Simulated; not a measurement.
# AgB$_{2}$: how the axes shrink under pressure

AgB$_{2}$, P6/mmm, a = 3.006 Å, c = 3.948 Å. The structure is a COD entry; whether it is the stable form wasn't checked. The program: PBEsol, PAW, 420 eV, Γ-centred 18×18×10 mesh on 3 atoms, Gaussian smearing 0.10 eV; no spin polarisation. Cell and atoms are relaxed at each pressure, and no other structure is tried, so the rows at high pressure may lie past a change of phase. y = 100 ln(c/c0) with c0 = 3.9485 Å, so nearly a change in per cent. The pressures are the targets, met within 0.04 GPa.

| P (GPa) | y | 100 ln(a/a0) |
| --- | --- | --- |
| -3.0 | ? | ? |
| 0.0 | 0.00 | 0.00 |
| 3.0 | -0.95 | -0.42 |
| 8.0 | -2.33 | -1.08 |
| 15.0 | -4.00 | -1.92 |
| 30.0 | -6.94 | -3.39 |
| 60.0 | -11.01 | -5.76 |

Task: Fit y = c1 P + c2 P² to the other rows, give the linear compressibility along c, and predict the missing y.

Result: Least squares on the rows shown. y = −0.2885 P + 0.001756 P². The linear compressibility along c is −c1/100 = 2.88 per TPa, against 1.34 along a from the same fit to the last column (its missing entry is 0.47): the crystal is softer along c at low pressure. The runs next to zero pressure give 3.32 and 1.49, so a parabola over the whole range misstates the start. With a term in P³ added, the coefficient of P becomes -0.3154, 9 % more, which shows how far this figure hangs on the form. At P = -3.0 the fit asked for gives 0.88. The run gave 1.04, so the fit is 0.16 too low, within twice the rms miss on the fitted rows (0.10).

The mesh isn't the same in all rows (18×18×10, 18×18×12).

Timing: 7 of the runs behind this (inputs of 3 atoms) took 21 to 38 s of wall time each (median 25 s), on one thread of Arm Neoverse V1 or Arm Neoverse V2. For example: PBEsol cell relaxation, 21 s. Launch command of the longest: `dft run input.yaml --threads 1 --pin off --max-ram 2560MiB --backend cpu --events-out ev --progress --plain --runs-dir out`. The hosts were shared with other jobs. The program was a development build.
